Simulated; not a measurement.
# ScAg: a single-point run

Wanted: a converged single-point run for ScAg, and a check of what comes out. The structure is shown as the input types it.

Program: an electronic-structure code. Level of theory: DFT, PBE, PAW with the program's default frozen-core files, fully relativistic files with spin-orbit coupling. These are calculated values, not measurements.

1 further run of the same task is left out (it didn't finish). Runs told in other sessions of the task aren't counted.

## 1. Starting point

Symmetry: Pm-3m, No. 221, cubic system. Conventional cell: a = 1.806 Å, b = 1.806 Å, c = 1.806 Å, α = 90.00°, β = 90.00°, γ = 90.00°. Sc (site symmetry m-3m) is surrounded by 8 Ag at 1.56 Å. Ag (site symmetry m-3m) is surrounded by 8 Sc at 1.56 Å.

As a file:

```
Sc Ag
1.0
     1.80555    0.00000    0.00000
     0.00000    1.80555    0.00000
     0.00000    0.00000    1.80555
Sc Ag
1 1
Direct
  0.50000 0.50000 0.50000
  0.00000 0.00000 0.00000
```

## 2. Input and run

input.yaml

```yaml
crystal:
  lattice:
    - [1.80555192, 0.0, 0.0]
    - [0.0, 1.80555192, 0.0]
    - [0.0, 0.0, 1.80555192]
  atoms:
    - { symbol: Sc, position: [0.5, 0.5, 0.5] }
    - { symbol: Ag, position: [0.0, 0.0, 0.0] }
kpoints:
  mp_grid: { grid: [10, 10, 10] }
  band_path:
    path:
      - [0.0, 0.0, 0.0]
      - [0.0, 0.5, 0.0]
      - [0.5, 0.5, 0.0]
      - [0.0, 0.0, 0.0]
      - [0.5, 0.5, 0.5]
      - [0.0, 0.5, 0.0]
      - [0.5, 0.5, 0.5]
      - [0.5, 0.5, 0.0]
    npoints: 5
scf:
  occupations: { method: fermi_dirac, width: 0.05 }
  max_iter: 75
hamiltonian:
  xc: pbe
  pseudopotentials: { kind: paw_fr }
output:
  forces: true
  stress: true
  eigenvalues: true
  efg: { contact_densities: true }
magnetization:
  noncollinear: true
  spin_orbit: true
```

Launch:

```bash
> dft run input.yaml --threads 1 --pin off --max-ram 2048MiB --backend cpu --events-out ev --progress --plain --runs-dir out
```

Q: Will this input give a usable result? If not, why, and what should change?

The program finished normally. It gives a pressure of 8945 GPa, which is large; a structure far from rest gives such values too, whatever the setting.

The structure is shrunk by the factor 0.529 between bohr and ångström. The shortest distance in the input is 1.56 Å, between atoms 1 (Sc) and 2 (Ag).

Fix: remove the wrong conversion.

Of two timed runs behind this (inputs of 2 atoms), the shorter needed 12 s of wall time and the longer 31 s, on one thread of Arm Neoverse V1. The hosts were shared, and the program was a development build.
